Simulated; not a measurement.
**How much do the gradients of Na2CO3 depend on the method?**

Cell: an entry of the Crystallography Open Database (COD), ions relaxed with PBE at fixed cell.

Space group C2/m (No. 12); a = 8.9050, b = 5.2370, c = 6.0450 Å, β = 101.32°.

```csv
site,Wyckoff,site symmetry,x,y,z
Na1,2a,2/m,0.0000,0.0000,0.0000
Na2,2c,2/m,0.0000,0.0000,0.5000
Na3,4i,m,0.6702,0.0000,0.7456
C,4i,m,0.6650,0.0000,0.2494
O7,8j,1,0.6018,0.7865,0.2886
O11,4i,m,0.7909,0.0000,0.1724
```

One atom of each set is listed; the run and its k-mesh use a cell of 12 atoms with edges of 5.17, 5.17, 6.04 Å.

First run. The numbers come from a DFT calculation (PBE, plane waves and PAW, scalar-relativistic, 420 eV cutoff, Γ-centred 5×5×4 k-points, Fermi–Dirac smearing 0.02 eV).

```tsv
site	V_zz (10²¹ V/m²)	η
Na1	-0.43	0.12
Na2	0.89	0.09
Na3	0.92	0.16
C	2.65	0.00
O7	-11.72	0.99
O11	-12.14	0.95
```

Second run. The same atoms and settings, except that the functional is r2SCAN and the cutoff is 500 eV.

(1) What does the second run give?

Answers

(1) 

```tsv
site	V_zz	η	change of V_zz
Na1	-0.45	0.04	-0.02
Na2	0.91	0.07	+0.02
Na3	0.95	0.18	+0.03
C	3.14	0.00	+0.49
O7	-12.13	0.99	-0.41
O11	-12.52	0.96	-0.38
```

The largest change of V_zz is on C, from 2.65 to 3.14. In per cent, |V_zz| changes by +2 to +3 on Na, +18 on C, +3 to +4 on O (all sites that start above 0.5).

The database entry as given showed forces above 3 eV/Å or a pressure above 30 GPa, though relaxing it moves no atom far.
For the second run: The largest force is 0.5 eV/Å, so the atoms aren't at the calculated equilibrium and relaxing them would move these values.

Time and hardware: of two timed runs behind this (inputs of 12 atoms), the shorter took 30 s of wall time and the longer 66 s, on one thread of Arm Neoverse V2. Launch command: `dft run input.yaml --threads 1 --pin off --max-ram 2560MiB --backend cpu --events-out ev --progress --plain --runs-dir out`. The hosts were shared, so the times are rough. The program was a development build.
